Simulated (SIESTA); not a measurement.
Runs of SIESTA 5.4.2 on B2Ru. The structure is orthorhombic, space group Pmmn (No. 59). Conventional cell: a = 2.865 Å, b = 4.645 Å, c = 4.045 Å, α = 90.00°, β = 90.00°, γ = 90.00°. Ru (site symmetry mm2) is surrounded by 8 B at 2.16 to 2.25 Å. Around B (site symmetry m) lie 3 B at 1.77 to 1.90 Å. 

```tsv
task	level	potentials or basis	k mesh	gap on the mesh (eV)	pressure (GPa)	V0 of scaled cells (Å³/atom)	B0 (GPa)	largest force (eV/Å)
band structure	PBEsol	PseudoDojo 0.4 standard (PBEsol files), DZP (energy shift 0.003 Ry; two zetas on semicore shells)	9 × 6 × 7	none	-0.9	-	-	0.62
equation of state	PBEsol	PseudoDojo 0.4 standard (PBEsol files), DZP (energy shift 0.003 Ry; two zetas on semicore shells)	9 × 6 × 7	-	-	(c)	(b)	-
equation of state	LDA	PseudoDojo 0.4 standard (LDA files), DZP (energy shift 0.003 Ry; two zetas on semicore shells)	7 × 4 × 5	-	-	8.78	(a)	-
band structure	LDA	PseudoDojo 0.4 standard (LDA files), DZP (energy shift 0.003 Ry; two zetas on semicore shells)	9 × 6 × 7	none	-6.6	-	-	0.56
```

Alike in all rows: no spin polarisation; cell as given; smearing fermi-dirac 0.05 eV; grid cutoff 800 Ry; energy shift 0.003 Ry.

Question: Fill in the values left out.

Answer: (a) 324; (b) 311; (c) 8.95.

Caveats: the basis of atomic orbitals isn't converged, which shifts pressures, moduli and gaps; the cell was scaled at fixed shape and fractional positions, which overstates the stiffness of a crystal with free parameters, most of all of layers and chains (some runs).

A k mesh can miss the band edges, and the runs leave out spin-orbit coupling on Ru.

A gap of «none» marks a metal or a gap under the smearing width.

Not every run made on this cell is shown here.

Wall time of the runs with 6 atoms in the input: LDA band structure, 4.1 min; PBEsol band structure, 5.2 min; LDA equation of state, 28 min; PBEsol equation of state, 37 min. They ran on one thread of Arm Neoverse V1 or Arm Neoverse V2. The times give a sense of scale, and aren't a controlled comparison. The hosts were shared, so the times are rough.
